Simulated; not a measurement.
# Convergence of ZrO

```
Zr O
1.0
     0.00000    2.31000    2.31000
     2.31000    0.00000    2.31000
     2.31000    2.31000    0.00000
Zr O
1 1
Direct
  0.00000 0.00000 0.00000
  0.50000 0.50000 0.50000
```

Atoms are numbered in the order listed.

The cell comes from COD entry 9008779, which wasn't checked; take it as a given geometry.

Level of theory: DFT, PBE, PAW with the program's default frozen-core files, scalar-relativistic.

Numerical set-up: a Γ-centred 10×10×10 k mesh, Fermi–Dirac smearing of 0.02 eV, cutoff 420 eV, no spin polarisation. One setting is then changed at a time.

| k mesh | free energy less the base's (meV/atom) | P (GPa) |
| --- | --- | --- |
| 10×10×10 (base) | 0.0 | -3.03 |
| 3×3×3 | ? | ? |
| 5×5×5 | 26.1 | -2.87 |
| 8×8×8 | 11.5 | -1.88 |
| 14×14×14 | 3.6 | -2.76 |

(1) Fill in "P (GPa)" for the row "3×3×3".

(2) What belongs in the row "3×3×3", column "free energy less the base's (meV/atom)"?

Results:

(1) 1.95.

(2) 86.3.

Time and hardware: 5 timed runs behind this (inputs of 2 atoms) needed 1.2 to 11 s of wall time each (median 1.6 s), on one thread (processor not recorded). The program was a development build.
